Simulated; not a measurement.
# EuAgBi (P6_3/mmc): the equilibrium volume, part 2 of 2

At what volume is EuAgBi (P6_3/mmc) free of pressure?

DFT r²SCAN, scalar-relativistic, plane waves, PAW. The steps go on from the part before.

## Step 3: Full relaxation

The input, input.yaml:

```yaml
crystal:
  lattice:
    - [4.89320432, 0.0, 0.0]
    - [-2.44660216, 4.23763925, 0.0]
    - [0.0, 0.0, 8.16603966]
  atoms:
    - { symbol: Eu, position: [0.0, 0.0, 0.0], spin: 7.63 }
    - { symbol: Eu, position: [0.0, 0.0, 0.5], spin: 7.63 }
    - { symbol: Ag, position: [0.3333333333, 0.6666666667, 0.75] }
    - { symbol: Ag, position: [0.6666666667, 0.3333333333, 0.25] }
    - { symbol: Bi, position: [0.3333333333, 0.6666666667, 0.25] }
    - { symbol: Bi, position: [0.6666666667, 0.3333333333, 0.75] }
basis:
  ecutwfc: 500
kpoints:
  mp_grid: { grid: [9, 9, 4] }
hamiltonian:
  xc: r2scan
scf:
  occupations: { method: gaussian, width: 0.05 }
  lower_state_search: "off"
output:
  forces: true
  stress: true
  eigenvalues: true
  populations: true
  hubbard: { sites: [{ species: Eu, l: f }] }
magnetization:
  spin_polarized: true
relax:
  adjacent_minimum: "off"
  f_tol: 0.005
  max_steps: 80
  cell: { stress_tol: 0.05 }
```

The run is started by

```bash
$ dft run input.yaml --threads 8 --pin off --max-ram 14336MiB --backend cpu --events-out ev --progress --plain --runs-dir out
```

Output:

```text
Warning: RAYON_NUM_THREADS=8 ignored (pool sized by the plan → 8); use --threads N
Eu: projections on atomic orbitals take those of the free atom [Kr 4d10] 4f7 5s2 5p6 5d0 6s2, of charge +0.00 (hamiltonian.pseudopotentials.projection_atoms); the dataset's partial waves leave at most 1.0e-3 of an orbital's norm unspanned inside its sphere
Engine: dft, x86_64-unknown-linux-gnu
Pseudopotentials: kind: paw
Pseudopotential: Eu, paw, valence charge 17, recommended cutoff 500 eV (meta_gga), Eu.paw
Pseudopotential: Ag, paw, valence charge 19, recommended cutoff 500 eV (meta_gga), Ag.paw
Pseudopotential: Bi, paw, valence charge 15, recommended cutoff 500 eV (meta_gga), Bi.paw
Functional definition: r2SCAN
  parameter k0 = 0.174
  parameter k1 = 0.065
  parameter a1 = 4.9479
  exchange = r2scan_x(k0 = k0, k1 = k1, a1 = a1)
  correlation = r2scan_c
Crystal: 6 atoms, lattice volume = 169.328 Å³
Basis set: ecut = 500 eV, 4283 PW (Γ), exchange–correlation on 144×144×240 points (64 copies of the dense FFT grid, shifted against one another)
Bands: 71, of which v1, the nominal top of the filled ones, is band 51 counted from 1 (50 counted from 0)
Symmetry: 24 space group operations
Space group: P63/mmc (ITA 194), of the structure as read, at distance tolerance 5.5e-5 Å
Magnetic group: BNS 194.263 (UNI 1493), of the structure as read, at distance tolerance 5.5e-5 Å
k-points: 36 of 324
Non-local potential: Eu, projectors of the file, l = 0: 3, l = 1: 2, l = 2: 2, l = 3: 3
Non-local potential: Ag, projectors of the file, l = 0: 3, l = 1: 2, l = 2: 2, l = 3: 1
Non-local potential: Bi, projectors of the file, l = 0: 2, l = 1: 2, l = 2: 2, l = 3: 2
PAW form: soft (Blöchl's): semilocal exchange-correlation on the pseudo side does not see the compensation charge
PAW frozen core: Eu, regenerated for the run's functional (the file was generated under x = pbe(κ = 0.804, μ = 0.2195149727645171), c = pbe(β = 0.06672455060314922))
PAW frozen core: Ag, regenerated for the run's functional (the file was generated under x = pbe(κ = 0.804, μ = 0.2195149727645171), c = pbe(β = 0.06672455060314922))
PAW frozen core: Bi, regenerated for the run's functional (the file was generated under x = pbe(κ = 0.804, μ = 0.2195149727645171), c = pbe(β = 0.06672455060314922))
PAW one-centre angular grid: Eu, 2702 points (default); XC on 160 Gauss nodes
PAW one-centre angular grid: Ag, 590 points (default); XC on 160 Gauss nodes
PAW one-centre angular grid: Bi, 590 points (default); XC on 160 Gauss nodes
Initial density: superposition of atomic densities (chi_scale 0.1, normalization cell)
Starting moments: Σ|m| = 15.26 μB on 2 of 6 sites
Initial wavefunctions: pseudopotential atomic-orbital guess
Functional: x = r2scan, c = r2scan; τ floored in thin density (d = 2e-4 eV/Å³)
SCF iter   1: F=-57587.676832 eV  HF=-57587.263570 eV  |F-HF|=4.13e-1  |Δ(HF+E_count)|=         —  Δρ=2.14e-1 (↑2.14e-1 ↓1.58e-1)  dr2=9.94e0  dr2_τ=7.91e-1  dr2_m=5.28e1  M=14.280 μB ∫|m|=15.144 μB  β_m=1.00  ethr=3.10e-3  ⟨swp⟩=5.9  Hψ=17303  notcnv=0  defer=9
preconditioner: auto → Kerker (q_TF=auto, 2.507 Å⁻¹)  [metal: Δε(μ)=0.022 eV  Ē_g=13.691 eV  σ=0.050 eV  W_gap=0.24  n_scr=36 (ndim 8)  ℏωp=25.8 eV  f_vac=0.000  D(μ)=1.28/eV (n_scr^D=2)]
spin=Collinear: Kerker preconditioning applied to the charge; magnetization (m = ρ↑ − ρ↓) channel mixes plain (no charge-response kernel on spin).
SCF iter   2: F=-57592.057790 eV  HF=-57574.272743 eV  |F-HF|=1.78e1  |Δ(HF+E_count)|=    1.30e1  Δρ=4.67e-2 (↑4.67e-2 ↓2.07e-2)  dr2=2.53e0  dr2_τ=1.05e-1  dr2_m=1.50e0  M=14.037 μB ∫|m|=14.672 μB  β_m=1.00  ethr=3.10e-3  ⟨swp⟩=3.6  Hψ=12935  notcnv=0  defer=477  κ⁻¹=1.0e0(r=1)
SCF iter   3: F=-57593.232533 eV  HF=-57579.758532 eV  |F-HF|=1.35e1  |Δ(HF+E_count)|=    5.49e0  Δρ=6.79e-3 (↑6.79e-3 ↓5.28e-3)  dr2=2.40e-1  dr2_τ=7.26e-3  dr2_m=6.65e-3  M=14.008 μB ∫|m|=14.445 μB  β_m=1.00  ethr=2.48e-3  ⟨swp⟩=4.1  Hψ=11892  notcnv=0  defer=519  κ⁻¹=9.6e-3(r=2)
SCF iter   4: F=-57593.840807 eV  HF=-57586.765083 eV  |F-HF|=7.08e0  |Δ(HF+E_count)|=    7.01e0  Δρ=6.45e-3 (↑6.45e-3 ↓4.79e-3)  dr2=2.37e-1  dr2_τ=6.88e-3  dr2_m=5.59e-3  M=14.013 μB ∫|m|=14.471 μB  β_m=1.00  ethr=2.35e-4  ⟨swp⟩=3.7  Hψ=10534  notcnv=0  defer=521  κ⁻¹=9.4e-3(r=3)
SCF iter   5: F=-57594.222095 eV  HF=-57590.967214 eV  |F-HF|=3.25e0  |Δ(HF+E_count)|=    4.20e0  Δρ=3.63e-3 (↑2.84e-3 ↓3.63e-3)  dr2=5.17e-2  dr2_τ=4.44e-3  dr2_m=5.82e-3  M=14.011 μB ∫|m|=14.411 μB  β_m=1.00  ethr=2.32e-4  ⟨swp⟩=4.4  Hψ=10962  notcnv=0  defer=533  κ⁻¹=8.6e-4(r=4)
SCF iter   6: F=-57594.398073 eV  HF=-57592.671366 eV  |F-HF|=1.73e0  |Δ(HF+E_count)|=    1.70e0  Δρ=4.44e-3 (↑4.44e-3 ↓2.26e-3)  dr2=1.18e-2  dr2_τ=2.33e-3  dr2_m=1.36e-2  M=14.004 μB ∫|m|=14.367 μB  β_m=1.20  ethr=5.07e-5  ⟨swp⟩=3.6  Hψ=11045  notcnv=0  defer=557
Mixer restart at iter 6: flushing history
spin-set hold released at iteration 6 (site moments contracting): the magnetisation degrees of freedom join the quasi-Newton model from the next iteration; the mixer history was flushed
SCF iter   7: F=-57594.483493 eV  HF=-57593.688043 eV  |F-HF|=7.95e-1  |Δ(HF+E_count)|=    1.02e0  Δρ=1.83e-3 (↑1.83e-3 ↓1.56e-3)  dr2=6.60e-3  dr2_τ=2.24e-3  dr2_m=1.45e-3  M=14.006 μB ∫|m|=14.370 μB  β_m=1.20  ethr=1.16e-5  ⟨swp⟩=3.3  Hψ=10640  notcnv=0  defer=549  κ⁻¹=1.0e0(r=1)
SCF iter   8: F=-57594.524958 eV  HF=-57594.298906 eV  |F-HF|=2.26e-1  |Δ(HF+E_count)|=   6.11e-1  Δρ=1.36e-3 (↑1.36e-3 ↓6.80e-4)  dr2=3.36e-3  dr2_τ=2.23e-4  dr2_m=5.71e-4  M=14.006 μB ∫|m|=14.367 μB  β_m=1.20  ethr=6.47e-6  ⟨swp⟩=3.4  Hψ=10780  notcnv=0  defer=549  κ⁻¹=2.3e-1(r=2)
SCF iter   9: F=-57594.541677 eV  HF=-57594.543039 eV  |F-HF|=1.36e-3  |Δ(HF+E_count)|=   2.44e-1  Δρ=3.36e-4 (↑3.07e-4 ↓3.36e-4)  dr2=8.74e-4  dr2_τ=5.49e-6  dr2_m=3.19e-6  M=14.006 μB ∫|m|=14.362 μB  β_m=1.20  ethr=3.30e-6  ⟨swp⟩=3.4  Hψ=11168  notcnv=0  defer=555  κ⁻¹=1.8e-2(r=3)
SCF iter  10: F=-57594.539493 eV  HF=-57594.512238 eV  |F-HF|=2.73e-2  |Δ(HF+E_count)|=   3.08e-2  Δρ=3.07e-4 (↑3.07e-4 ↓2.67e-4)  dr2=1.61e-4  dr2_τ=2.81e-5  dr2_m=7.79e-5  M=14.006 μB ∫|m|=14.360 μB  β_m=1.20  ethr=8.57e-7  ⟨swp⟩=3.0  Hψ=10111  notcnv=0  defer=558  κ⁻¹=5.6e-3(r=4)
SCF iter  11: F=-57594.541633 eV  HF=-57594.536827 eV  |F-HF|=4.81e-3  |Δ(HF+E_count)|=   2.46e-2  Δρ=1.78e-4 (↑1.78e-4 ↓1.22e-4)  dr2=8.69e-5  dr2_τ=7.30e-6  dr2_m=1.21e-5  M=14.006 μB ∫|m|=14.361 μB  β_m=1.20  ethr=1.58e-7  ⟨swp⟩=3.0  Hψ=10411  notcnv=0  defer=558  κ⁻¹=1.5e-3(r=5)
SCF iter  12: F=-57594.542070 eV  HF=-57594.541627 eV  |F-HF|=4.43e-4  |Δ(HF+E_count)|=   4.80e-3  Δρ=8.55e-5 (↑4.92e-5 ↓8.55e-5)  dr2=3.20e-5  dr2_τ=1.11e-6  dr2_m=1.37e-6  M=14.006 μB ∫|m|=14.362 μB  β_m=1.20  ethr=8.52e-8  ⟨swp⟩=3.1  Hψ=10757  notcnv=0  defer=558  κ⁻¹=3.3e-4(r=6)
SCF iter  13: F=-57594.542157 eV  HF=-57594.542162 eV  |F-HF|=4.85e-6  |Δ(HF+E_count)|=   5.34e-4  Δρ=4.51e-5 (↑4.51e-5 ↓4.16e-5)  dr2=1.22e-5  dr2_τ=9.04e-8  dr2_m=8.90e-8  M=14.006 μB ∫|m|=14.362 μB  β_m=1.20  ethr=3.14e-8  ⟨swp⟩=3.0  Hψ=8279  notcnv=0  defer=558  κ⁻¹=7.0e-5(r=7)
SCF iter  14: F=-57594.542126 eV  HF=-57594.541832 eV  |F-HF|=2.94e-4  |Δ(HF+E_count)|=   3.30e-4  Δρ=3.95e-5 (↑2.15e-5 ↓3.95e-5)  dr2=1.59e-6  dr2_τ=7.47e-7  dr2_m=9.04e-7  M=14.006 μB ∫|m|=14.361 μB  β_m=1.20  ethr=1.19e-8  ⟨swp⟩=3.0  Hψ=8379  notcnv=0  defer=558  κ⁻¹=3.7e-5(r=8)
SCF iter  15: F=-57594.542158 eV  HF=-57594.542142 eV  |F-HF|=1.61e-5  |Δ(HF+E_count)|=   3.10e-4  Δρ=1.43e-5 (↑7.72e-6 ↓1.43e-5)  dr2=6.21e-7  dr2_τ=4.23e-8  dr2_m=5.79e-8  M=14.006 μB ∫|m|=14.361 μB  β_m=1.20  ethr=1.56e-9  ⟨swp⟩=3.1  Hψ=9639  notcnv=0  defer=558  κ⁻¹=3.4e-5(r=8)
SCF iter  16: F=-57594.542160 eV  HF=-57594.542157 eV  |F-HF|=3.14e-6  |Δ(HF+E_count)|=   1.51e-5  Δρ=1.01e-5 (↑1.01e-5 ↓6.11e-6)  dr2=2.24e-7  dr2_τ=1.17e-8  dr2_m=2.95e-8  M=14.006 μB ∫|m|=14.361 μB  β_m=1.20  ethr=6.09e-10  ⟨swp⟩=3.0  Hψ=8688  notcnv=0  defer=558  κ⁻¹=5.0e-5(r=8)
SCF iter  17: F=-57594.542160 eV  HF=-57594.542157 eV  |F-HF|=2.98e-6  |Δ(HF+E_count)|=   3.42e-7  Δρ=3.94e-6 (↑3.05e-6 ↓3.94e-6)  dr2=6.23e-8  dr2_τ=2.59e-9  dr2_m=3.57e-9  M=14.006 μB ∫|m|=14.361 μB  β_m=1.20  ethr=9.80e-11  ⟨swp⟩=14.3  Hψ=29308  notcnv=0  κ⁻¹=1.5e-5(r=8)
SCF iter  18: F=-57594.542160 eV  HF=-57594.542159 eV  |F-HF|=1.20e-6  |Δ(HF+E_count)|=   1.74e-6  Δρ=2.59e-6 (↑1.51e-6 ↓2.59e-6)  dr2=2.12e-8  dr2_τ=2.68e-9  dr2_m=2.15e-9  M=14.006 μB ∫|m|=14.361 μB  β_m=1.20  ethr=6.10e-11  ⟨swp⟩=6.6  Hψ=21410  notcnv=0  κ⁻¹=6.4e-5(r=8)
SCF iter  19: F=-57594.542160 eV  HF=-57594.542160 eV  |F-HF|=3.35e-7  |Δ(HF+E_count)|=   1.10e-6  Δρ=1.17e-6 (↑1.10e-6 ↓1.17e-6)  dr2=4.50e-9  dr2_τ=3.05e-10  dr2_m=1.14e-9  M=14.006 μB ∫|m|=14.361 μB  β_m=1.20  ethr=2.08e-11  ⟨swp⟩=4.9  Hψ=16577  notcnv=0  κ⁻¹=3.4e-5(r=8)
SCF iter  20: F=-57594.542160 eV  HF=-57594.542160 eV  |F-HF|=6.86e-8  |Δ(HF+E_count)|=   4.29e-7  Δρ=5.42e-7 (↑5.24e-7 ↓5.42e-7)  dr2=1.66e-9  dr2_τ=4.01e-11  dr2_m=4.88e-11  M=14.006 μB ∫|m|=14.361 μB  ethr=4.41e-12  ⟨swp⟩=4.8  Hψ=16525  notcnv=0
SCF 1 converged in 20 iterations: F = -57594.542160 eV  dr2 = 1.66e-9
relax step   1: F+E_penalty+E_count = -57594.54216018 eV  Δ(F+E_penalty+E_count) = +0.000e0 eV  max|allowed force component| = 2.560e-16 eV/Å  Δτ_max = 0.0000 Å  P = +0.427 GPa  Ω = 169.328 Å³  (20 SCF iters, dr2 threshold 1.00e-7 eV, accepted)
[... 19 lines left out ...]
relax step   2: F+E_penalty+E_count = -57594.54591167 eV  Δ(F+E_penalty+E_count) = -3.751e-3 eV  max|allowed force component| = 8.327e-17 eV/Å  Δτ_max = 0.0000 Å  P = -0.046 GPa  Ω = 171.536 Å³  energy of the carried Pulay correction = -8.475e-4 eV  (10 SCF iters, dr2 threshold 6.00e-7 eV, accepted)
[... 16 lines left out ...]
relax step   3: F+E_penalty+E_count = -57594.54637045 eV  Δ(F+E_penalty+E_count) = -4.588e-4 eV  max|allowed force component| = 3.115e-16 eV/Å  Δτ_max = 0.0000 Å  P = +0.005 GPa  Ω = 171.766 Å³  energy of the carried Pulay correction = -9.308e-4 eV  (10 SCF iters, dr2 threshold 4.47e-8 eV, accepted)
[... 17 lines left out ...]
relax step   4: F+E_penalty+E_count = -57594.54741570 eV  Δ(F+E_penalty+E_count) = -1.045e-3 eV  max|allowed force component| = 2.930e-16 eV/Å  Δτ_max = 0.0000 Å  P = +0.011 GPa  Ω = 171.766 Å³  stress off target by 1.37e-2 GPa  SCF on the basis re-selected at this cell (its energy is not comparable with the rows above)  (11 SCF iters)
basis re-selected at this cell: Δ(F+E_penalty+E_count) = -1.045e-3 eV, ΔP = +0.006 GPa vs the last step (what re-selecting the basis moved, of the pressure what is left beyond the Pulay correction that the steps carried, after the strain that the cell walked since its last selection, with what the two solves' SCF thresholds leave and, on support functions, any second-order correction that the steps lacked; it is no measure of the basis error at this ecutwfc). The dense FFT grid was sized anew with the basis: this SCF ran on 36×36×64 points, the steps before it on 36×36×60, so part of this shift can come from that change (see relax.cell in the input reference). This SCF's stress stands 1.37e-2 GPa from its target on what of the cell is left free (relax.cell.stress_tol is 5.00e-2 GPa) and its largest allowed force component is 2.93e-16 eV/Å (relax.f_tol is 5.00e-3 eV/Å): within both
SCF converged after 11 iterations
Stability not checked: this state was not tested for a lower state beside it, because the mixer in use, unlike msr1, does not test its closes by its own steps (another_mixer; see scf.mixing.algorithm and scf.lower_state_search)
Magnetization: 14.0060 μB (58.0030 up, 43.9970 down)
Absolute magnetization: 14.3652 μB (∫|ρ↑−ρ↓|, with the PAW one-centre terms)
Spin contamination: 0.0597 ħ² per cell (⟨S²⟩ above its minimum at these occupations)
Per-site moments (μB) at R_I (Å): [(6.9374139879435734, 1.444939867874025), (6.937413987943575, 1.444939867874025), (-0.004661551936050013, 1.1649399149595783), (-0.004661551936049533, 1.1649399149595783), (-0.04573695530126384, 1.1649399149595783), (-0.04573695530126324, 1.1649399149595783)]
Free energy (F): -57594.547416 eV
Harris-Foulkes:  -57594.547416 eV  (|F-HF|=1.46e-11)
Internal energy: -57594.546538 eV  (E = F + TS)
E sigma→0 (E₀):  -57594.546977 eV
Entropy (-TS):   -0.000878 eV (-0.146 meV/atom)
Fermi energy:    12.255418 eV
--- Per-component energies (eV) ---
  E_band       = -875.023254
  E_kinetic    = 2361.513510
  E_local      = -12691.453579  (includes V_loc(G=0)·N_el)
  E_nonlocal   = 2236.255122
  E_hartree    = 5158.773269
  E_xc         = -976.749676
  E_vxc        = -1285.557295  (∫ρ·V_xc dr)
  E_paw        = -42045.602042  (= ΣΔE_a)
  E_vpaw       = -1899.430160  (= ΣTr[D̂ρ^β])
  E_aug_tail   = -0.000426  (compensation charges beyond the density's cutoff)
  E_vtau       = 86.103215  (kinetic-family band-sum trace: ∫τ·v_τ [+ j·A + Jᵃ·Aᵃ] dr)
  E_ewald      = -11638.576677
  E_core_change = 1.293960  (= ΣΔE_core)
  E_smearing   = -0.000878  (= −TS)
  E_closure    = 0.000000  (closes the sum)
  Σ components = -57594.547416   (vs F -57594.547416, Δ=0.00e0)
--- Forces (eV/Å), atoms counted from 1 ---
  atom   1  Eu     0.00000000     0.00000000     0.00000000
  atom   2  Eu    -0.00000000     0.00000000     0.00000000
  atom   3  Ag     0.00000000    -0.00000000    -0.00000000
  atom   4  Ag    -0.00000000     0.00000000     0.00000000
  atom   5  Bi    -0.00000000    -0.00000000    -0.00000000
  atom   6  Bi     0.00000000     0.00000000     0.00000000
  max |Σ_I F_I| component: 1.85e-17 eV/Å
--- Stress (GPa, compression-positive) ---
        0.009920       0.000000       0.000000
       -0.000000       0.009920      -0.000000
        0.000000      -0.000000       0.013723
  P = ⅓ Tr σ = 0.0112 GPa (0.112 kbar)
--- Band table (eV; the first three rows and the last of 72) ---
  k-point 0 ↑: bands = ["-82.8921", "-82.8921", "-45.5299", "-45.5299", "-45.5299", "-45.5299", "-45.4715", "-45.4715", "-30.6563", "-30.6511", "-10.9592", "-10.9592", "-10.9532", "-10.9532", "-10.8724", "-10.8724", "-10.8684", "-10.8684", "-10.8448", "-10.8441", "-8.9906", "-8.8356", "-8.8288", "-8.8288", "-8.8119", "-8.8119", "0.3936", "0.9101", "6.3377", "6.3377", "6.4656", "6.4656", "6.9995", "6.9995", "7.0904", "7.1330", "7.1330", "7.4248", "8.0800", "11.0402", "11.0402", "11.3165", "11.5621", "11.5621", "11.6730", "11.7964", "11.8645", "11.8645", "11.8831", "11.9102", "11.9321", "11.9342", "11.9342", "11.9345", "11.9412", "11.9412", "12.4770", "12.6942", "12.8921", "12.8921", "12.9581", "13.3683", "13.3683", "14.3729", "14.3729", "15.6959", "15.6959", "16.3216", "16.3216", "16.8342", "16.8668"]
[... 3 lines left out ...]
--- Relaxed structure (3 steps of the walk, 3 accepted, 1 SCFs on fresh bases) ---
  F+E_penalty+E_count = -57594.54741570 eV   max|allowed force component| = 2.930e-16 eV/Å   (the final SCF, on the basis selected at the relaxed cell)
  cell:  # Å, volume = 171.7656 Å³
    - [4.891479079939288, 0.0, 0.0]
    - [-2.445739539969644, 4.236145145307557, 0.0]
    - [0.0, 0.0, 8.289441465315836]
  atoms:
    - { symbol: Eu, position: [3.6860075945045475e-35, 7.574696788479754e-36, 0.0] }
    - { symbol: Eu, position: [-1.4758320704434254e-35, -5.302287751935844e-35, 0.5] }
    - { symbol: Ag, position: [0.3333333333333333, 0.6666666666666666, 0.75] }
    - { symbol: Ag, position: [0.6666666666666666, 0.3333333333333333, 0.25] }
    - { symbol: Bi, position: [0.3333333333333333, 0.6666666666666666, 0.25] }
    - { symbol: Bi, position: [0.6666666666666666, 0.3333333333333333, 0.75] }
--- Löwdin populations: 6 sites ---
  site symbol       q [e]    m [muB]
     0     Eu     16.8538     7.1077
     1     Eu     16.8538     7.1077
     2     Ag     18.4667    -0.0002
     3     Ag     18.4667    -0.0002
     4     Bi     15.5508    -0.1145
     5     Bi     15.5508    -0.1145
  spilling = 0.002523 (of n_electrons = 102.000000)
--- Occupation matrices: 2 shells (Löwdin-built; ε = 2.00e-2, provisional) ---
  Eu0 f_4F: site group D3d (-3m)
  Eu0 f_4F up     Tr n = 6.9209  λ = 0.979 0.985 0.985 0.990 0.993 0.993 0.996  [7× z3 0.14 Eu(0.57)]
  Eu0 f_4F dn     Tr n = 0.0188  λ = 0.001 0.002 0.002 0.002 0.003 0.004 0.004  [7× z3 0.14 Eu(0.57)]
  Eu1 f_4F: site group D3d (-3m)
  Eu1 f_4F up     Tr n = 6.9209  λ = 0.979 0.985 0.985 0.990 0.993 0.993 0.996  [7× z3 0.14 Eu(0.57)]
  Eu1 f_4F dn     Tr n = 0.0188  λ = 0.001 0.002 0.002 0.002 0.003 0.004 0.004  [7× z3 0.14 Eu(0.57)]
  Tr n, λ and their labels are of the run-group-symmetrised matrices; stabiliser: 24 of 48 elements of G0×{1,Θ} (closed), max defect 5.6e-15 at τ = 4.2e-3
```

Run time: 57 s. Hardware: 8 threads of AMD EPYC 7B13 (Zen 3), shared host; peak memory 2 GiB.

Step by step:

```csv
step,energy from step 1 (meV/atom),largest force component (eV/Å),pressure (GPa),volume (Å³/atom)
1,0.0,0.000,0.43,28.221
2,-0.6,0.000,-0.05,28.589
3,-0.7,0.000,0.00,28.628
4,-0.9,0.000,0.01,28.628
```

Step 1 is the start. Step 4 repeats the geometry before it on a plane-wave basis chosen anew for the final cell, which shifts the energy by -0.2 meV/atom. The run keeps the 24 symmetry operations that it found, so it can't reach a distortion that breaks them.

In short: volume 28.628 Å³/atom, pressure 0.01 GPa, no gap, spin moments in the atoms' spheres Eu 6.94 μB.

## Step 4: The cell, before and after

The cell before and after:

| cell as typed | before | after | change |
| --- | --- | --- | --- |
| a (Å) | 4.893 | 4.891 | 0 % |
| b (Å) | 4.893 | 4.891 | 0 % |
| c (Å) | 8.166 | 8.289 | +1.5 % |
| volume (Å³/atom) | 28.221 | 28.628 | +1.4 % |
| shortest distance (Å) | 2.825 | 2.824 | 0 % |
| space group | P6_3/mmc | P6_3/mmc | same |

## Step 5: Summary of results

What follows sums up all 2 parts. Changes of volume or cell count from the first structure of part 1.

| quantity | value |
| --- | --- |
| volume | 28.628 Å³/atom |
| pressure | 0.01 GPa |
| conventional cell | a = 4.891 Å, b = 4.891 Å, c = 8.289 Å, α = 90.00°, β = 90.00°, γ = 120.00° |
| gap on the mesh | none (metal) |
| spin moments in spheres | Eu 6.94 μB |

In words: From the first run shown, the volume went from 28.22 to 28.63 Å³/atom (+1.4 %) in 2 runs, where the pressure is zero within 0.01 GPa. Spin–orbit coupling is left out, though the cell holds Bi; in elements this heavy it can shift levels and gaps by tenths of an eV. No U acts on the 4f shell, so its levels can lie too near the Fermi level.
